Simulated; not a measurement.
SrHfO$_{3}$: from a migration barrier to a jump rate

Computed with an electronic-structure code, DFT PBE, scalar-relativistic, plane waves, PAW. Settings: plane waves to 420 eV, k-mesh 4×4×4 (Γ-centred), Gaussian smearing 0.05 eV. Spin–orbit coupling is left out, which can shift energies with elements as heavy as these. No spin polarisation.

In a supercell of 20 sites an atom of O jumps into a neighbouring O vacancy, a = 2.93 Å from site to site in the perfect crystal, with a cell charge of +2 (uniform background, no finite-size correction). The half-way point, relaxed in its symmetry, lies 0.744 eV above the relaxed vacancy. Take it as the barrier; the order of the saddle wasn't checked, and the cell is small.

Q: With an assumed attempt frequency of 10¹³ s⁻¹, how often does the jump happen, and how fast does the vacancy diffuse?

A: Transition-state theory gives Γ = ν exp(−E/k_BT), and one such jump direction contributes Γa²/6 to the vacancy's diffusion coefficient averaged over directions:

```
T (K) E/k_BT      Γ (1/s)  Γa²/6 (cm²/s)
  300    28.8   3.2 × 10^0   4.6 × 10^-16
  600    14.4   5.6 × 10^6   8.1 × 10^-10
 1000     8.6   1.8 × 10^9    2.6 × 10^-7
 1500     5.8  3.2 × 10^10    4.5 × 10^-6
```

The rate reaches one jump a second at T = E/(k_B ln 10¹³) = 288 K. The number of equivalent jumps multiplies D if they link up through the crystal; a hop between two sites alone gives no long-range diffusion, which then waits on a higher barrier. In either case the atoms' own diffusion carries the vacancy concentration and a correlation factor besides. Rows above the melting point are formal, and so are rows where E/k_BT falls under about 3, since the theory needs rare jumps.

Q: How much does an error of 0.1 eV in the barrier matter?

A: It multiplies the rate by exp(0.1 eV/k_BT): 48 at 300 K and 3.2 at 1000 K, more than the usual doubt about ν at low temperature.

Cost: 2 runs of about 23 core-minutes in all, on Arm Neoverse V1 (shared hosts).